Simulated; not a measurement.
Crystal: HfS.

```
CELL_PARAMETERS angstrom
3.38520 0.00000 0.00000
-1.69260 2.93167 0.00000
0.00000 0.00000 3.42924
ATOMIC_POSITIONS crystal
Hf 0.00000 0.00000 0.00000
S 0.66667 0.33333 0.50000
```

The cell comes from a database or a generator and needn't be the stable form of this composition.

* Program: an electronic-structure code
* Task: relaxation of cell and atoms
* Functional: HSEsol
* Potentials or basis: built-in PAW
* Cutoff: 420 eV (not typed: the program's choice for these potentials)
* k mesh: 5 × 5 × 4
* Occupations: fermi-dirac, width 0.05 eV
* Spin: no spin polarisation

At the start: volume 17.02 Å³/atom.

Problem. How do energy, volume and symmetry change on relaxing?

Solution. It ends after 4 steps and the volume is 16.65 Å³/atom (-2.1 %); space group P-6m2 (No. 187, to 0.05 Å).

Step by step:
```csv
step,energy change (eV),largest force (eV/Å),volume (Å³)
1,0.0000,0.0000,34.03
2,-0.0084,0.0000,33.34
3,-0.0084,0.0000,33.31
4,-0.0081,0.0000,33.31
```

Final structure:
```
Hf S
1.0
     3.35799    0.00000    0.00000
    -1.67899    2.90810    0.00000
     0.00000    0.00000    3.41068
Hf S
1 1
Direct
  0.00000 0.00000 0.00000
  0.66667 0.33333 0.50000
```

Caveat: the k mesh is coarse (spacing up to 0.46 Å⁻¹), so the values aren't converged, least of all with exact exchange; the plane-wave basis is chosen anew once the cell has moved, so the energies of steps on either side of that aren't comparable; the PAW data sets come from PBE, with cores solved anew for the run's functional, which leaves a small shift of forces and pressure.

The HSEsol cell relaxation behind this (2 atoms in its input) took 59 s on one NVIDIA H100 GPU, with 2 threads of AMD EPYC 7R13 (Zen 3). The host was shared, so the time is rough. The program was a development build.
